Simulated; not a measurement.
# Ti5Si3: further runs on the relaxed cell

One table from this session's results is given with a row withheld; the runs are named, their logs left out.

Program: an electronic-structure code. Level of theory: DFT PBE, scalar-relativistic, plane waves, PAW. These are calculated values, not measurements.

## The starting structure

It takes space group P6_3/mcm (No. 193, hexagonal). The conventional cell has a = 7.470 Å, b = 7.470 Å, c = 5.130 Å, α = 90.00°, β = 90.00°, γ = 120.00°. Ti (site symmetry 32) has 2 Ti at 2.57 Å and 6 Si at 2.64 Å as nearest neighbours. Around Ti (site symmetry m2m) lie 5 Si at 2.57 to 2.77 Å. Si (site symmetry m2m) has 9 Ti at 2.57 to 2.77 Å as nearest neighbours.

Coordinates:

```cif
data_structure
_symmetry_space_group_name_H-M 'P 1'
_symmetry_Int_Tables_number 1
_cell_length_a 7.4700
_cell_length_b 7.4700
_cell_length_c 5.1304
_cell_angle_alpha 90.000
_cell_angle_beta 90.000
_cell_angle_gamma 120.000
_cell_volume 247.93
loop_
_atom_site_label
_atom_site_type_symbol
_atom_site_fract_x
_atom_site_fract_y
_atom_site_fract_z
_atom_site_occupancy
Ti1 Ti 0.33333 0.66667 0.00000 1
Ti2 Ti 0.66667 0.33333 0.50000 1
Ti3 Ti 0.66667 0.33333 0.00000 1
Ti4 Ti 0.33333 0.66667 0.50000 1
Ti5 Ti 0.25037 0.00000 0.25000 1
Ti6 Ti 0.25037 0.25037 0.75000 1
Ti7 Ti 0.00000 0.25037 0.25000 1
Ti8 Ti 0.74963 0.00000 0.75000 1
Ti9 Ti 0.74963 0.74963 0.25000 1
Ti10 Ti 0.00000 0.74963 0.75000 1
Si1 Si 0.60819 0.00000 0.25000 1
Si2 Si 0.60819 0.60819 0.75000 1
Si3 Si 0.00000 0.60819 0.25000 1
Si4 Si 0.39181 0.00000 0.75000 1
Si5 Si 0.39181 0.39181 0.25000 1
Si6 Si 0.00000 0.39181 0.75000 1
```

It is the result of an earlier relaxation at this level (volume 15.50 Å³/atom; gap on the mesh: none (metal)).

Set-up of the first run:

Contents of input.yaml:

```yaml
crystal:
  lattice:
    - [7.4700467015, 0.0, 0.0]
    - [-3.7350233507, 6.4692502109, 0.0]
    - [0.0, 0.0, 5.1303735617]
  atoms:
    - { symbol: Ti, position: [0.3333333333, 0.6666666667, 0.0] }
    - { symbol: Ti, position: [0.6666666667, 0.3333333333, 0.5] }
    - { symbol: Ti, position: [0.6666666667, 0.3333333333, 0.0] }
    - { symbol: Ti, position: [0.3333333333, 0.6666666667, 0.5] }
    - { symbol: Ti, position: [0.2503680079, 0.0, 0.25] }
    - { symbol: Ti, position: [0.2503680079, 0.2503680079, 0.75] }
    - { symbol: Ti, position: [0.0, 0.2503680079, 0.25] }
    - { symbol: Ti, position: [0.7496319921, 0.0, 0.75] }
    - { symbol: Ti, position: [0.7496319921, 0.7496319921, 0.25] }
    - { symbol: Ti, position: [0.0, 0.7496319921, 0.75] }
    - { symbol: Si, position: [0.6081884366, 0.0, 0.25] }
    - { symbol: Si, position: [0.6081884366, 0.6081884366, 0.75] }
    - { symbol: Si, position: [0.0, 0.6081884366, 0.25] }
    - { symbol: Si, position: [0.3918115634, 0.0, 0.75] }
    - { symbol: Si, position: [0.3918115634, 0.3918115634, 0.25] }
    - { symbol: Si, position: [0.0, 0.3918115634, 0.75] }
basis:
  ecutwfc: 420
kpoints:
  mp_grid: { grid: [6, 6, 8] }
hamiltonian:
  xc: pbesol
scf:
  occupations: { method: gaussian, width: 0.1 }
output:
  forces: true
  stress: true
  eigenvalues: true
relax:
  adjacent_minimum: "off"
  f_tol: 0.005
  max_steps: 50
  cell: { stress_tol: 0.05 }
```

The run is started by

```
dft run input.yaml --threads 4 --pin off --max-ram 10240MiB --backend cpu --events-out ev --progress --plain --runs-dir out
```

Steps of the session up to this table: The cell under PBEsol; The cell under PBE+D3(BJ); The cell under LDA; Relaxing with r2SCAN.

One of the session's tables, all rows but one given; the rest of the session is left out.

It belongs to the step «One structure, several functionals». 

| functional | a (Å) | b (Å) | c (Å) | volume (Å³/atom) |
| --- | --- | --- | --- | --- |
| PBE | 7.470 | 7.470 | 5.130 | 15.50 |
| PBEsol | ? | ? | ? | ? |
| PBE+D3(BJ) | 7.373 | 7.373 | 5.041 | 14.83 |
| LDA | 7.346 | 7.346 | 5.018 | 14.66 |
| r2SCAN | 7.446 | 7.446 | 5.110 | 15.34 |

Q: Estimate the row for PBEsol from the others.

As computed: a (Å): 7.403; b (Å): 7.403; c (Å): 5.069; volume (Å³/atom): 15.04. In the column «a (Å)» it lies between PBE+D3(BJ) (7.373) and r2SCAN (7.446).

Wall times with 16 atoms in the input, where recorded: PBE cell relaxation, 66 s; PBEsol cell relaxation, 85 s; LDA cell relaxation, 94 s; PBE+D3(BJ) cell relaxation, 1.7 min; r2SCAN cell relaxation, 1.8 min. They ran on 4 threads of AMD EPYC 7R43 (Zen 3). This isn't a like-for-like benchmark. The hosts were shared with other jobs. The program was a development build.
